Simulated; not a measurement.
# Zn₁₃Fe: reading a single point

```yaml
crystal:
  lattice:
    - [3.67120, 3.84001, 4.07716]
    - [3.67120, -3.84001, 4.07716]
    - [3.09810, 0.00000, -4.07716]
  atoms:
    - { symbol: Zn, position: [0.00000, 0.00000, 0.00000] }
    - { symbol: Fe, position: [0.00000, 0.00000, 0.50000] }
    - { symbol: Zn, position: [0.61406, 0.61406, 0.93392] }
    - { symbol: Zn, position: [0.38594, 0.38594, 0.06608] }
    - { symbol: Zn, position: [0.22002, 0.22002, 0.37074] }
    - { symbol: Zn, position: [0.77998, 0.77998, 0.62926] }
    - { symbol: Zn, position: [0.37112, 0.78158, 0.31870] }
    - { symbol: Zn, position: [0.21842, 0.62888, 0.68130] }
    - { symbol: Zn, position: [0.62888, 0.21842, 0.68130] }
    - { symbol: Zn, position: [0.78158, 0.37112, 0.31870] }
    - { symbol: Zn, position: [0.35440, 0.99650, 0.80230] }
    - { symbol: Zn, position: [0.00350, 0.64560, 0.19770] }
    - { symbol: Zn, position: [0.64560, 0.00350, 0.19770] }
    - { symbol: Zn, position: [0.99650, 0.35440, 0.80230] }
```

Single point with PBE, no spin polarisation. Cutoff 420 eV, PAW datasets, 4×4×5 Γ-centred k mesh, fermi-dirac filling (width 0.1 eV).

(1) Describe some of the short contacts.

(2) Metal or insulator?

(3) Is it stable against the elements?

(4) Which atom feels the largest force, and which way?

(5) Is the cell too large or too small?

Origin: a database entry at a rescaled volume. Caveats: no spin polarisation, so a magnetic state may lie lower.

Results:

(1) Zn–Fe at 2.56 Å: least valence density 0.30 e/Å³ and ELF 0.32 there. Zn–Zn at 2.59 Å: least valence density 0.26 e/Å³ and ELF 0.33 there. Both are smooth PAW fields, read partly inside the augmentation spheres.

(2) It is a metal, with about 5.3 states/eV a cell as the mean within 0.25 eV of the Fermi level.

(3) -0.02 eV an atom against the elements' usual phases (free molecules for gases, crystals otherwise, with no correction for O₂ or N₂), too near zero to call. Relaxing would lower it.

(4) The largest is on Zn9 (and as large on other atoms): 0.12 eV/Å, components (0.00, 0.11, 0.02). It makes 135° with the line to a nearest neighbour, Zn4 at 2.62 Å, pointing away from it.

(5) The pressure is -3.1 GPa (compression positive), so with the atoms held at these fractions the cell would first shrink.

Run time: the run behind this (14 atoms in its input) needed 1.9 min on one thread (processor not recorded). The program was a development build.
